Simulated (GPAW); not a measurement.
# Mo2SeS3 (P3m1) in GPAW: band structure with r2SCAN

Aim: the band structure of Mo2SeS3 with r2SCAN.

Everything below comes from runs of GPAW 26.7.0. Logs are shortened: lines on timing, memory, paths and dates and some standing lists are left out, and cuts for length are marked. The log counts tension as positive stress, the text compression.

## (1) The crystal as given

It takes space group P3m1 (No. 156, trigonal). The conventional cell has a = 3.217 Å, b = 3.217 Å, c = 13.092 Å, α = 90.00°, β = 90.00°, γ = 120.00°. Mo (site symmetry 3m) has 3 S at 2.41 Å and 3 Se at 2.52 Å as nearest neighbours. Mo (site symmetry 3m) is surrounded by 6 S at 2.41 Å. Around Se (site symmetry 3m) lie 3 Mo at 2.52 Å. S (site symmetry 3m) is surrounded by 3 Mo at 2.41 Å. Around S (site symmetry 3m) lie 3 Mo at 2.41 Å. S (site symmetry 3m) is surrounded by 3 Mo at 2.41 Å.

The cell comes from a database or a generator and needn't be the stable form of this composition.

## (2) Band structure, r2SCAN

File run.py:

```python
from ase import Atoms
from ase.dft.bandgap import bandgap
from ase.io import write
from ase.units import GPa
from gpaw import GPAW, PW

atoms = Atoms(['Mo', 'Mo', 'Se', 'S', 'S', 'S'],
              cell=[[3.2172830351, 0.0, 0.0],
                    [-1.6086415176, 2.7862488396, 0.0],
                    [0.0, 0.0, 13.09156565]],
              scaled_positions=[[0.0, 0.0, 0.25673034],
                                [0.3333333333, 0.6666666667, 0.74771524],
                                [0.3333333333, 0.6666666667, 0.12666645],
                                [0.3333333333, 0.6666666667, 0.37352606],
                                [0.0, 0.0, 0.62991674],
                                [0.0, 0.0, 0.86544516]],
              pbc=True)

calc = GPAW(mode=PW(600),
            xc='MGGA_X_R2SCAN+MGGA_C_R2SCAN',
            kpts={'size': (6, 6, 2), 'gamma': True},
            occupations={'name': 'fermi-dirac', 'width': 0.05},
            nbands=46,
            convergence={'density': 1e-05, 'energy': 1e-05},
            maxiter=150,
            txt='gpaw.txt')
atoms.calc = calc
energy = atoms.get_potential_energy()
forces = atoms.get_forces()
stress = atoms.get_stress()
calc.write('gs.gpw')
write('result.traj', atoms)
print(f'Energy: {energy:.6f} eV')
print('Forces (eV/A):')
print(forces.round(4))
print('Stress (GPa):', (stress / GPa).round(3))
print('Fermi level:', round(calc.get_fermi_level(), 4), 'eV')
print(f'Gap: {bandgap(calc)[0]:.4f} eV, direct: {bandgap(calc, direct=True)[0]:.4f} eV')

path = atoms.cell.bandpath('GMKGALHA,LM,KH', npoints=80, eps=1e-4)
bs_calc = calc.fixed_density(kpts=path, symmetry='off', nbands=70,
                             convergence={'bands': 'CBM+6.0', 'eigenstates': 1e-6}, txt='bands.txt')
bs = bs_calc.band_structure()
bs.write('bs.json')
print(f'Gap on the path: {bandgap(bs_calc)[0]:.4f} eV')
```

Potentials or basis: GPAW PAW data sets (gpaw-data 1.2.1), pw.

Launch:

```sh
OMP_NUM_THREADS=1 python run.py
```

gpaw.txt:

```text
__  _  _
 | _ |_)|_||  |
 |__||  | ||/\| - 26.7.0

Input parameters:
  mode=PW(ecut=600.0),
  convergence={'density': 1e-05, 'energy': 1e-05},
  kpts=MonkhorstPack(size=(6, 6, 2), gamma=True),
  maxiter=150,
  nbands=46,
  occupations=Occupations(name='fermi-dirac', width=0.05),
  xc=XC(name='MGGA_X_R2SCAN+MGGA_C_R2SCAN')

Diagonalizing LCAO Hamiltonian
Converting LCAO to pw mode

       S
         Mo

       S

         S

       Mo
         Se

Atoms  # Å, Bohr magnetons
|   | symbol |         x |        y |         z |    initial magnetic moments |
|---|--------|-----------|----------|-----------|-----------------------------|
| 0 |     Mo |  0.000000 | 0.000000 |  3.361002 | ( 0.0000,  0.0000,  0.0000) |
| 1 |     Mo | -0.000000 | 1.857499 |  9.788763 | ( 0.0000,  0.0000,  0.0000) |
| 2 |     Se | -0.000000 | 1.857499 |  1.658262 | ( 0.0000,  0.0000,  0.0000) |
| 3 |      S | -0.000000 | 1.857499 |  4.890041 | ( 0.0000,  0.0000,  0.0000) |
| 4 |      S |  0.000000 | 0.000000 |  8.246596 | ( 0.0000,  0.0000,  0.0000) |
| 5 |      S |  0.000000 | 0.000000 | 11.330032 | ( 0.0000,  0.0000,  0.0000) |

Unit cell  # Å
| periodic |         x |        y |         z |   lengths |     angles |
|----------|-----------|----------|-----------|-----------|------------|
|      yes |  3.217283 | 0.000000 |  0.000000 |  3.217283 |  90.000000 |
|      yes | -1.608642 | 2.786249 |  0.000000 |  3.217283 |  90.000000 |
|      yes |  0.000000 | 0.000000 | 13.091566 | 13.091566 | 120.000000 |

Number of symmetries: 6
Symmetry operations  # r_c * U_cc + t_c -> r_c
|   | kind |            matrix            |
|---|------|------------------------------|
| 0 |  σ   |  1, 1, 0,  0,-1, 0,  0, 0, 1 |
| 1 |  E   |  1, 0, 0,  0, 1, 0,  0, 0, 1 |
| 2 |  C3  |  0, 1, 0, -1,-1, 0,  0, 0, 1 |
| 3 |  σ   |  0,-1, 0, -1, 0, 0,  0, 0, 1 |
| 4 |  σ   | -1, 0, 0,  1, 1, 0,  0, 0, 1 |
| 5 |  C3  | -1,-1, 0,  1, 0, 0,  0, 0, 1 |

BZ-sampling:
  Number of BZ points: 72
  Number of IBZ points: 14

  Monkhorst-Pack size: [6, 6, 2]
  Monkhorst-Pack shift: [0.08333333333333333, 0.08333333333333333, 0.25]

K-points  # in reciprocal-cell coordinates
|     |                                coordinates |     weight |
|-----|--------------------------------------------|------------|
|   0 | (  0.00000000,   0.00000000,   0.00000000) | 0.01388889 |
|   1 | (  0.00000000,   0.00000000,   0.50000000) | 0.01388889 |
|   2 | (  0.16666667,   0.00000000,   0.00000000) | 0.08333333 |
|   3 | (  0.16666667,   0.00000000,   0.50000000) | 0.08333333 |
|   4 | (  0.33333333,  -0.16666667,   0.00000000) | 0.08333333 |
|   5 | (  0.33333333,  -0.16666667,   0.50000000) | 0.08333333 |
|   6 | (  0.33333333,   0.00000000,   0.00000000) | 0.08333333 |
|   7 | (  0.33333333,   0.00000000,   0.50000000) | 0.08333333 |
|   8 | (  0.33333333,   0.33333333,   0.00000000) | 0.02777778 |
|   9 | (  0.33333333,   0.33333333,   0.50000000) | 0.02777778 |
| ... |                                            |            |
|  13 | (  0.50000000,   0.50000000,   0.50000000) | 0.04166667 |

Plane wave coefficients: 3954
Cutoff: 600.0 eV

Spin-components: 1 (collinear spins)
Bands:           46
Projectors:      32
Spin-degeneracy: 2
Datatype:        complex128

Parallelization:
  kpt:    1
  domain: 1
  band:   1

Density:
  Valence electrons: 52.0
  Components: 1
  Grid points: [20 20 75]
  Charge: 0.0  # |e|

Potential:
  Grid points: [20 20 75]

species:
  Mo:
    name:    Molybdenum
    Z:       42.0
    valence: 14
    core:    28
    charge:  0.0  # [|e|]
    compensation charges:
      type: gauss
      rc: 0.38  # [Å]
      lmax: 2
    cutoffs:
      filter: 2.16  # [Å]
      core: 1.42  # [Å]
    projectors
    | kind |    occ | energy [eV] | rcut [Å] |
    |------|--------|-------------|----------|
    |   4s |  2.000 |     -64.307 |    1.238 |
    |   5s |  1.000 |      -4.084 |    1.238 |
    |   4p |  6.000 |     -38.491 |    1.296 |
    |   5p |  0.000 |      -1.044 |    1.296 |
    |   4d |  5.000 |      -3.754 |    1.296 |
    |    d |        |      23.458 |    1.296 |

    Using partial waves for Mo as LCAO basis

  Se:
    name:    Selenium
    Z:       34.0
    valence: 6
    core:    28
    charge:  0.0  # [|e|]
    compensation charges:
      type: gauss
      rc: 0.27  # [Å]
      lmax: 2
    cutoffs:
      filter: 1.77  # [Å]
      core: 2.67  # [Å]
    projectors
    | kind |    occ | energy [eV] | rcut [Å] |
    |------|--------|-------------|----------|
    |   4s |  2.000 |     -17.277 |    0.847 |
    |   4p |  4.000 |      -6.512 |    1.005 |
    |    s |        |       9.935 |    0.847 |
    |    p |        |      20.699 |    1.005 |
    |    d |        |       0.000 |    0.847 |

    Using partial waves for Se as LCAO basis

  S:
    name:    Sulfur
    Z:       16.0
    valence: 6
    core:    10
    charge:  0.0  # [|e|]
    compensation charges:
      type: gauss
      rc: 0.24  # [Å]
      lmax: 2
    cutoffs:
      filter: 1.77  # [Å]
      core: 1.66  # [Å]
    projectors
    | kind |    occ | energy [eV] | rcut [Å] |
    |------|--------|-------------|----------|
    |   3s |  2.000 |     -17.254 |    0.974 |
    |   3p |  4.000 |      -7.008 |    0.979 |
    |    s |        |       9.957 |    0.974 |
    |    p |        |      20.203 |    0.979 |
    |    d |        |       0.000 |    0.900 |

    Using partial waves for S as LCAO basis

Reference energy: -318944.537086  # eV

eigensolver:
  PPCG
  Converge bands: occupied
  niter=2

density mixing:
  MSR1-Mixer
  Pratt-step length: 0.05
  Maximum mixing coefficient: 0.75
  Old densities: 10
  SVD Regularization: 0.005
  Good broyden scale: 1.0
  Trust region scale: 1.0
  Backstep threshold: 4.0
  History deletion threshold: 6.0
  Fourier metric: weight=20.0, sigma=0.015

occupation numbers:
  Fermi-Dirac:
    width: 0.0500  # eV

poisson solver:
  ecut: 4800.0  # eV

xc functional:
  name: MGGA_X_R2SCAN+MGGA_C_R2SCAN with 2 nearest neighbor stencil

convergence criteria:
- Maximum integral of absolute [dens]ity change: 1e-05 electrons / valence electron
- Maximum [total energy] change in last 3 cyles: 1e-05 eV / valence electron
- Maximum integral of absolute [eigenst]ate change: 4e-08 eV^2 / valence electron
maximum number of iterations: 150

SCF iterations
|iter     | |      energy | eigst |  dens |
|---------|-|-------------|-------|-------|
|iter:   1| | -104.787123 | +0.58 |       |
|iter:   2| |  -89.332721 | -0.94 | -1.00 |
|iter:   3| |  -87.468028 | -0.95 | -1.05 |
|iter:   4| |  -87.681187 | -1.84 | -1.51 |
|iter:   5| |  -87.559538 | -2.27 | -1.61 |
|iter:   6| |  -87.559750 | -2.52 | -1.78 |
|iter:   7| |  -87.536396 | -3.01 | -2.02 |
|iter:   8| |  -87.536311 | -3.94 | -2.46 |
|iter:   9| |  -87.536596c| -4.29 | -2.80 |
|iter:  10| |  -87.536579c| -5.38 | -3.31 |
|iter:  11| |  -87.536578c| -6.27 | -3.76 |
|iter:  12| |  -87.536578c| -7.35 | -4.27 |
|iter:  13| |  -87.536578c| -7.94c| -4.93 |
|iter:  14| |  -87.536578c| -8.21c| -5.42c|

Converged in 14 steps
Energy contributions relative to reference atoms: (reference = -318944.537086)

Energy contributions:
  Kinetic:         -22.159997
  Coulomb:           9.783890
  Zero:             -0.824022
  External:          0.000000
  Xc:              -74.336444
  Entropy:          -0.000011
  Spinorbit:         0.000000
  ----------------------------
  Free energy:     -87.536584
  Extrapolated:    -87.536578

dipole moment: (-23.055440, -24.416481, -0.497746)  # |e|*Ang

Fermi level: 7.626
Eigenvalues  # (at kpt = [0.000, 0.000, 0.000])
| band index |      eig [eV] | occ [0-2] |
|------------|---------------|-----------|
|          0 |       -56.418 |     2.000 |
|        ... |               |           |
|         18 |         4.258 |     2.000 |
|         19 |         4.784 |     2.000 |
|         20 |         4.784 |     2.000 |
|         21 |         5.598 |     2.000 |
|         22 |         5.598 |     2.000 |
|         23 |         5.675 |     2.000 |
[... 8 lines left out ...]
|         32 |        10.216 |     0.000 |
|         33 |        10.216 |     0.000 |
|        ... |               |           |
|         45 |        20.113 |     0.000 |

Gap: 0.854 eV
Transition (v -> c):
  (s=0, k=0, n=25, [0.00, 0.00, 0.00]) -> (s=0, k=8, n=26, [0.33, 0.33, 0.00])
Direct/indirect transitions are different
Direct gap: 1.252 eV
Transition at: (s=0, k=8, n=25, [0.33, 0.33, 0.00])

Forces  # eV/Ang
|        x |        y |        z |
|----------|----------|----------|
| -0.00000 |  0.00000 | -0.02973 |  # Mo   0
|  0.00000 |  0.00000 |  0.00302 |  # Mo   1
|  0.00000 |  0.00000 |  0.02855 |  # Se   2
|  0.00000 | -0.00000 |  0.00665 |  # S    3
| -0.00000 |  0.00000 | -0.03175 |  # S    4
| -0.00000 |  0.00000 |  0.02351 |  # S    5

Stress tensor  # eV/Ang^3
|         x |         y |         z |
|-----------|-----------|-----------|
| -0.000469 | -0.000000 |  0.000000 |
| -0.000000 | -0.000469 |  0.000000 |
|  0.000000 |  0.000000 | -0.000278 |

# Writing to gs.gpw (mode='')
```

stdout:

```text
Energy: -87.536578 eV
Forces (eV/A):
[[-0.      0.     -0.0297]
 [ 0.      0.      0.003 ]
 [ 0.      0.      0.0286]
 [ 0.     -0.      0.0067]
 [-0.      0.     -0.0317]
 [-0.      0.      0.0235]]
Stress (GPa): [-0.075 -0.075 -0.045  0.     0.    -0.   ]
Fermi level: 7.6261 eV
Gap: 0.8544 eV, direct: 1.2516 eV
Gap on the path: 0.8544 eV
```

Wall time 13 min (1 thread of Arm Neoverse V1, shared host); peak memory 0.89 GiB.

Results:

```yaml
Free_energy: -87.5366 eV
Pressure: 0.1 GPa
Largest_force: 0.032 eV/Å
Band_gap_on_the_k_mesh: 0.85 eV, indirect (least direct gap 1.25 eV)
Band_gap_along_the_path: 0.85 eV, indirect (least direct gap 1.25 eV)
```

Forces on the atoms (eV/Å):
```
Mo   0.000  0.000 -0.030
Mo   0.000  0.000  0.003
Se   0.000  0.000  0.029
S    0.000  0.000  0.007
S    0.000  0.000 -0.032
S    0.000  0.000  0.024
```

Levels at the corners of the path, in eV from the valence-band top:
| point | band 22 | band 23 | band 24 | band 25 | band 26 | band 27 | band 28 | band 29 | band 30 | band 31 |
| --- | --- | --- | --- | --- | --- | --- | --- | --- | --- | --- |
| Γ | -1.63 | -1.63 | -1.56 | -0.85 | 0.00 | 2.12 | 2.12 | 2.40 | 2.40 | 2.65 |
| M | -2.43 | -1.95 | -1.35 | -1.19 | -1.06 | 1.49 | 1.89 | 1.99 | 2.33 | 3.19 |
| K | -3.59 | -2.82 | -2.63 | -0.79 | -0.40 | 0.85 | 1.35 | 2.25 | 2.90 | 2.94 |
| Γ | -1.63 | -1.63 | -1.56 | -0.85 | 0.00 | 2.12 | 2.12 | 2.40 | 2.40 | 2.65 |
| A | -2.37 | -1.63 | -1.63 | -0.40 | -0.15 | 2.12 | 2.12 | 2.40 | 2.40 | 2.65 |
| L | -2.46 | -1.94 | -1.35 | -1.20 | -1.06 | 1.49 | 1.89 | 2.02 | 2.32 | 3.37 |
| H | -3.44 | -2.91 | -2.69 | -0.79 | -0.41 | 0.85 | 1.35 | 2.56 | 2.58 | 2.91 |
| A | -2.37 | -1.63 | -1.63 | -0.40 | -0.15 | 2.12 | 2.12 | 2.40 | 2.40 | 2.65 |
| L | -2.46 | -1.94 | -1.35 | -1.20 | -1.06 | 1.49 | 1.89 | 2.02 | 2.32 | 3.37 |
| M | -2.43 | -1.95 | -1.35 | -1.19 | -1.06 | 1.49 | 1.89 | 1.99 | 2.33 | 3.19 |
| K | -3.59 | -2.82 | -2.63 | -0.79 | -0.40 | 0.85 | 1.35 | 2.25 | 2.90 | 2.94 |
| H | -3.44 | -2.91 | -2.69 | -0.79 | -0.41 | 0.85 | 1.35 | 2.56 | 2.58 | 2.91 |

Caveat: the PAW data sets were made with another functional, which shifts forces and pressure a little.
